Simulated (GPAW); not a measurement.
Runs of GPAW 26.7.0 on Ta2N. It takes space group P-3m1 (No. 164, trigonal). Conventional cell: a = 3.113 Å, b = 3.113 Å, c = 4.870 Å, α = 90.00°, β = 90.00°, γ = 120.00°. Around Ta (site symmetry 3m) lie 3 N at 2.18 Å. Around N (site symmetry -3m) lie 6 Ta at 2.18 Å. The cell comes from a database or a generator and needn't be the stable form of this composition.

| task | level | potentials or basis | cell | k mesh | cutoff (eV) | smearing | optimizer | fmax | max steps | convergence | mixer | mesh quality | gap on the mesh (eV) | pressure (GPa) | V0 of scaled cells (Å³/atom) | relaxed volume (Å³/atom) | B0 (GPa) | largest force (eV/Å) |
| --- | --- | --- | --- | --- | --- | --- | --- | --- | --- | --- | --- | --- | --- | --- | --- | --- | --- | --- |
| relaxation of cell and atoms | PBEsol+D3(BJ)+ATM | PAW data sets generated in the run's folder for this functional, pw | relaxed | 7 × 7 × 4 | 800 | fermi-dirac 0.05 eV | BFGS | 0.02 eV/Å | 60 | density=1e-05 forces=0.0001 | - | not flagged | none | 0.1 | - | 12.96 | - | 0.01 |
| equation of state | LDA | the program's PAW data sets (release 1.2.1) made for this functional, pw | as given | 8 × 8 × 5 | 800 | fermi-dirac 0.05 eV | - | - | - | - | - | not flagged | - | - | 12.92 | - | (b) | - |
| electron localisation function | BP86 | PAW data sets generated in the run's folder for this functional, pw | as given | 10 × 10 × 6 | 800 | fermi-dirac 0.05 eV | - | - | - | - | msr1 nmaxold=20 | not flagged | none | -1.1 | - | - | - | 0.06 |
| equation of state | PBE | GPAW PAW data sets (gpaw-data 1.2.1), pw | as given | 10 × 10 × 6 | 800 | fermi-dirac 0.05 eV | - | - | - | - | - | not flagged | - | - | 13.59 | - | 282 | - |
| band structure | LDA | the program's PAW data sets (release 1.2.1) made for this functional, pw | as given | 8 × 8 × 5 | 800 | fermi-dirac 0.05 eV | - | - | - | - | - | not flagged | - | -15.4 | - | - | - | 0.59 |
| Fermi surface | WC | PAW data sets generated in the run's folder for this functional, pw | as given | 5 × 5 × 3 | 680 | fermi-dirac 0.01 eV | - | - | - | - | - | coarse | none | -8.9 | - | - | - | 1.08 |
| single point | PBE | GPAW PAW data sets (gpaw-data 1.2.1), pw | as given | 10 × 10 × 6 | 800 | gaussian 0.05 eV | - | - | - | - | - | not flagged | none | -1.1 | - | - | - | 0.05 |
| single point | PBEsol | PAW data sets generated in the run's folder for this functional, pw | as given | 10 × 10 × 6 | 800 | gaussian 0.02 eV | - | - | - | - | - | not flagged | none | -9.0 | - | - | - | 0.24 |
| equation of state | PBEsol | PAW data sets generated in the run's folder for this functional, pw | as given | 8 × 8 × 5 | 800 | fermi-dirac 0.05 eV | - | - | - | - | - | not flagged | - | - | (a) | - | 302 | - |
| relaxation of cell and atoms | PBEsol+D3(BJ) | PAW data sets generated in the run's folder for this functional, pw | relaxed | 7 × 7 × 4 | 800 | fermi-dirac 0.05 eV | BFGS | 0.02 eV/Å | 60 | density=1e-05 forces=0.0001 | - | not flagged | none | 0.0 | - | 12.91 | - | 0.01 |
| relaxation of cell and atoms | PBEsol | PAW data sets generated in the run's folder for this functional, pw | relaxed | 7 × 7 × 4 | 800 | fermi-dirac 0.05 eV | BFGS | 0.02 eV/Å | 60 | density=1e-05 forces=0.0001 | - | not flagged | none | 0.1 | - | 13.20 | - | 0.01 |
| single point | PBE | GPAW PAW data sets (gpaw-data 1.2.1), pw | as given | 10 × 10 × 6 | 800 | fermi-dirac 0.05 eV | - | - | - | - | - | not flagged | none | -1.1 | - | - | - | 0.03 |

Alike in all rows: no spin polarisation.

Question: Estimate the missing entries.

Answer: (a) 13.21; (b) 317.

Caveats: some runs use coarse meshes; the real-space grid changes only in steps as the cell moves (some runs); the cell was scaled at fixed shape and fractional positions, which overstates the stiffness of a crystal with free parameters, most of all of layers and chains (some runs); pairwise dispersion overbinds metals, which lowers pressure and volume (some runs); the cutoff is short for stress and forces, so pressures can be off by a GPa or more (some runs).

A k mesh can miss the band edges, and the runs leave out spin-orbit coupling on Ta.

A gap of «none» marks a metal or a gap under the smearing width.

Not every run made on this cell is shown here.

Time and hardware: 12 timed runs behind this needed 36 s to 6.9 min of wall time each (median 2.1 min), on one thread of various Arm Neoverse and Intel Xeon processors. Of these: LDA band structure, 75 s; PBEsol single point, 88 s; PBEsol+D3(BJ) cell relaxation, 2.3 min; PBEsol cell relaxation, 2.8 min; PBEsol equation of state, 6.4 min; PBE equation of state, 6.9 min. This isn't a like-for-like benchmark. The hosts were shared with other jobs, which can slow a run.
